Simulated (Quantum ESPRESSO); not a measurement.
# YB2 under changes of volume

One of the cells (12.123 Å³/atom); the others are scaled copies at fixed shape and fractional positions:

```
Y B
1.0
     3.30420    0.00000    0.00000
    -1.65210    2.86152    0.00000
     0.00000    0.00000    3.84650
Y B
1 2
Direct
  0.00000 0.00000 0.00000
  0.66667 0.33333 0.50000
  0.33333 0.66667 0.50000
```

| Item | Value |
| --- | --- |
| Program | Quantum ESPRESSO 7.5 |
| Functional | PBE |
| Potentials or basis | SSSP 1.3 efficiency PBE |
| Cutoff | 748 eV |
| Density cutoff | 5987 eV |
| k mesh | 9 × 9 × 7 |
| Occupations | fermi-dirac, width 0.05 eV |
| Spin | no spin polarisation |

| volume (Å³/atom) | energy over the lowest point (meV/atom) | pressure (GPa) |
| --- | --- | --- |
| 11.396 | 22.32 | 10.8 |
| 11.638 | 9.06 | 6.6 |
| 11.880 | 1.81 | 2.9 |
| 12.123 | 0.00 | -0.6 |
| 12.365 | ? | ? |
| 12.608 | 10.75 | -6.5 |
| 12.850 | 22.43 | -9.0 |

Question: What does the run at 12.365 Å³/atom give?

Answer: Energy over the lowest point 3.14 meV/atom; pressure -3.7 GPa.

Worked out: A Birch-Murnaghan fit of order 3 (a polynomial in V^(-2/3)) to the other rows has its minimum at 12.09 Å³/atom with B0 = V·E''(V) = 165 GPa and B' = 3.9 at fixed shape and positions, which overstates the stiffness. It gives 3.12 meV/atom at 12.365 Å³/atom, against the run's 3.14, and -dE/dV = -3.6 GPa, against -3.7.

Energies are extrapolated to zero smearing.

Cost: 6 timed runs behind this (PBE single point; inputs of 3 atoms) took 15 to 16 s of wall time each (median 16 s), on one thread of Arm Neoverse V2. Launch command: `OMP_NUM_THREADS=1 pw.x -in pw.in > pw.out`. The hosts were shared with other jobs.
